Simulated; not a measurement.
Crystal: CrClO.

```
Cr Cl O
1.0
     3.19008    0.00000    0.00000
     0.00000    3.86656    0.00000
     0.00000    0.00000    7.95246
Cr Cl O
2 2 2
Direct
  0.50000 0.50000 0.89396
  0.00000 0.00000 0.10604
  0.50000 0.00000 0.31858
  0.00000 0.50000 0.68142
  0.00000 0.50000 0.05218
  0.50000 0.00000 0.94782
```

The cell is a database's computed one.

Program: an electronic-structure code. Alike in all runs: task band structure; potentials or basis built-in PAW; spin collinear, ferromagnetic start; cell as given; k mesh 8 × 7 × 4; cutoff (eV) 420; smearing fermi-dirac 0.05 eV.

Order these runs on this cell by their band gap on the k mesh, lowest first.
A. level PBEsol
B. level PBEsol+U; U Cr d U = 3 eV; hubbard projectors ortho-atomic (the default); double counting fll (the default)
C. level PBEsol+U; U Cr d U = 2 eV; hubbard projectors ortho-atomic (the default); double counting fll (the default)
D. level PBEsol+U; U Cr d U = 4 eV; hubbard projectors ortho-atomic (the default); double counting fll (the default)
E. level PBEsol+U; U Cr d U = 6 eV; hubbard projectors ortho-atomic (the default); double counting fll (the default)

A (0.59 eV), C (1.21 eV), B (1.46 eV), D (1.65 eV), E (1.91 eV).

Caveats: only a ferromagnetic start was run, and an antiferromagnetic order may lie lower in energy; the magnetic or orbital state may not be the lowest (some runs).

A k mesh can miss the band edges.

Wall times with 6 atoms in the input: PBEsol band structure, 66 s; PBEsol+U band structure (4 runs), 64 to 98 s each. They ran on 2 threads of Intel Xeon Platinum 8259CL (Skylake/Cascade Lake). Launch command: `dft run input.yaml --threads 2 --pin off --max-ram 5632MiB --backend cpu --events-out ev --progress --plain --runs-dir out`. Each time covers all that its run computed. The hosts were shared, and the program was a development build.
